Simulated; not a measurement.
Runs of the program on EuMg2Bi2. Symmetry: P-3m1, No. 164, trigonal system. Conventional cell: a = 4.772 Å, b = 4.772 Å, c = 7.837 Å, α = 90.00°, β = 90.00°, γ = 120.00°. Bi (site symmetry 3m) is surrounded by 4 Mg at 2.92 to 2.96 Å. Eu (site symmetry -3m) has 6 Bi at 3.38 Å as nearest neighbours. Mg (site symmetry 3m) has 4 Bi at 2.92 to 2.96 Å as nearest neighbours.

```tsv
level	pressure (GPa)	moment (μB)	relaxed volume (Å³/atom)
BLYP+D4	0.0	7.00	30.87
BLYP+D3(BJ)	0.0	7.00	29.43
revPBE+D4	0.0	7.00	30.72
revPBE+D3(BJ)	0.0	7.00	(b)
RPBE+D4	0.0	7.00	(a)
```

Alike in all rows: task relaxation of cell and atoms; potentials or basis built-in PAW; spin collinear, ferromagnetic start; cell relaxed; k mesh 7 × 7 × 4; cutoff (eV) 420; smearing fermi-dirac 0.05 eV.

Problem. Estimate the missing entries.

Solution. (a) 30.61; (b) 29.65.

Caveats: the plane-wave basis is chosen anew once the cell has moved, so the energies of steps on either side of that aren't comparable; without U or exact exchange the f levels are misplaced, which can close gaps and shift moments and volumes; the PAW data sets come from PBE, with cores solved anew for the run's functional, which leaves a small shift of forces and pressure; pairwise dispersion overbinds metals, which lowers pressure and volume (some runs).

Runs at the PBE level aren't shown here.

Wall time of the runs with 5 atoms in the input: revPBE+D4 cell relaxation, 23 s; RPBE+D4 cell relaxation, 24 s; revPBE+D3(BJ) cell relaxation, 25 s; BLYP+D4 cell relaxation, 35 s; BLYP+D3(BJ) cell relaxation, 39 s. They ran on 2 threads of AMD EPYC 9R45 (Zen 5) or Intel Xeon 6975P-C (Granite Rapids). This isn't a like-for-like benchmark. The hosts were shared, and the program was a development build.
